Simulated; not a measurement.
# Calculated O-17 NMR of the central transition for KH3O2

Cell: a Materials Project structure (computed, not necessarily an observed phase), atoms as given.

Space group P2_1/c (No. 14); a = 5.7810, b = 5.6918, c = 7.8753 Å, β = 109.79°.

| site | Wyckoff | site symmetry | x | y | z |
| --- | --- | --- | --- | --- | --- |
| K | 4e | 1 | 0.6996 | 0.7551 | 0.4234 |
| H5 | 4e | 1 | 0.9865 | 0.9755 | 0.2468 |
| H9 | 4e | 1 | 0.2292 | 0.7106 | 0.1539 |
| H13 | 4e | 1 | 0.2290 | 0.7031 | 0.4585 |
| O17 | 4e | 1 | 0.6569 | 0.2439 | 0.9148 |
| O18 | 4e | 1 | 0.9445 | 0.1416 | 0.2374 |

One atom of each set is listed.

All values are calculated (DFT, LDA, plane waves and PAW, scalar-relativistic, 420 eV cutoff, Γ-centred 4×4×3 k-points, Fermi–Dirac smearing 0.02 eV), not measured.

O-17 has I = 5/2 and Q = -25.58 mb (Pyykkö 2018); at 23.5 T its Larmor frequency is ν₀ = 135.7 MHz. Only the quadrupole interaction is simulated: positions count from each site's isotropic chemical shift, and J coupling is left out, as are shift anisotropy and dipolar coupling, which fast spinning averages.

Question: Simulate the second-order pattern (fast magic-angle spinning, Gaussian broadening 0.2 kHz) of site O18 (1 H at 0.97 Å; also 3 H at 1.57–1.94 Å, 4 K at 2.83–3.29 Å).

Answer: The calculation gives C_Q = -6.69 MHz and η = 0.12, so ν_Q = 1.00 MHz and the centre of gravity lies at -14.7 ppm (-1.99 kHz).

(offset (kHz), height): (-5.177, 0), (-5.019, 2), (-4.861, 5), (-4.703, 6), (-4.545, 7), (-4.387, 7), (-4.230, 7), (-4.072, 7), (-3.914, 7), (-3.756, 8), (-3.598, 8), (-3.440, 10), (-3.282, 28), (-3.124, 64), (-2.966, 84), (-2.808, 69), (-2.650, 56), (-2.492, 50), (-2.334, 48), (-2.177, 46), (-2.019, 46), (-1.861, 47), (-1.703, 48), (-1.545, 50), (-1.387, 54), (-1.229, 61), (-1.071, 76), (-0.913, 100), (-0.755, 88), (-0.597, 50), (-0.439, 8), (-0.281, 0)

At O18 V_zz points along its bond to H (within 2°).

The largest force is 0.7 eV/Å, so the atoms aren't at the calculated equilibrium and relaxing them would move these values.

Cost: a run of the calculation behind this (24 atoms in its input) took 24 s of wall time on one thread of Intel Xeon Platinum 8375C (Ice Lake). The command was `dft run input.yaml --threads 1 --pin off --max-ram 2560MiB --backend cpu --events-out ev --progress --plain --runs-dir out`. The host was shared with other jobs. The program was a development build.
